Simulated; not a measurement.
Two inputs for YPO₄

Cell: an entry of the Crystallography Open Database (COD), atoms as given.

```cif
data_structure
_symmetry_space_group_name_H-M 'P 1'
_symmetry_Int_Tables_number 1
_cell_length_a 5.7212
_cell_length_b 5.7212
_cell_length_c 5.7212
_cell_angle_alpha 106.056
_cell_angle_beta 106.056
_cell_angle_gamma 116.541
_cell_volume 142.49
loop_
_atom_site_label
_atom_site_type_symbol
_atom_site_fract_x
_atom_site_fract_y
_atom_site_fract_z
_atom_site_occupancy
Y1 Y 0.75000 0.25000 0.50000 1
Y2 Y 0.00000 0.00000 0.00000 1
P3 P 0.50000 0.50000 0.00000 1
P4 P 0.25000 0.75000 0.50000 1
O5 O 0.51480 0.33970 0.17510 1
O6 O 0.08970 0.41460 0.32490 1
O7 O 0.16460 0.33970 0.82490 1
O8 O 0.08970 0.76480 0.67510 1
O9 O 0.23520 0.91030 0.32490 1
O10 O 0.66030 0.48520 0.82490 1
O11 O 0.58540 0.91030 0.67510 1
O12 O 0.66030 0.83540 0.17510 1
```

Atoms are numbered from 1 in the order listed; like atoms form one site, named after its first atom.

Reference run. Level of theory: DFT, PBE, plane waves and PAW, scalar-relativistic, 420 eV cutoff, Γ-centred 5×5×5 k-points, Fermi–Dirac smearing 0.02 eV.

Task: The input is changed as follows: `kpoints.mp_grid.shift`: not typed → [0.5, 0.5, 0.5]; `total_charge`: not typed → 1. What happens to V_zz (10²¹ V/m²) and η?

Result: 

| site | atom | V_zz reference | η reference | V_zz changed | η changed |
| --- | --- | --- | --- | --- | --- |
| Y | 1 | -2.74 | 0.00 | -3.07 | 0.00 |
| P | 3 | -0.75 | 0.00 | -0.82 | 0.00 |
| O | 5 | 8.90 | 0.17 | 7.00 | 0.20 |

The largest change of V_zz is on O, from 8.90 to 7.00. In per cent, |V_zz| changes by +12 on Y, -21 on O (all sites that start above 2). On O V_xx and V_yy change places (or their axes turn by over 50°), so the two values of η hide a larger change. The changed cell holds a charge of +1 on a uniform background, so it isn't the neutral crystal. It has an odd number of electrons and no spin polarisation, so the extra carrier is shared by both spins and spread out, where a real one carries spin and can localise. The gap no longer holds the Fermi energy in the changed run, so its gradients also hang on the k-mesh and the smearing. SCF iterations: 6 and 7.

On the reference run: At this cell the PBE pressure is 6 GPa, so with PBE the cell would grow if it were relaxed. The largest force is 0.3 eV/Å, so the atoms aren't at the calculated equilibrium and relaxing them would move these values. Without spin–orbit coupling (the program notes it for Y) the gradients can shift by some per cent, and by up to a factor of two, as the program warns.

Cost: of two timed runs behind this (inputs of 12 atoms), the shorter took 13 s of wall time and the longer 14 s, on one thread of Arm Neoverse V2. Launch command: `dft run input.yaml --threads 1 --pin off --max-ram 2560MiB --backend cpu --events-out ev --progress --plain --runs-dir out`. The hosts were shared, and the program was a development build.
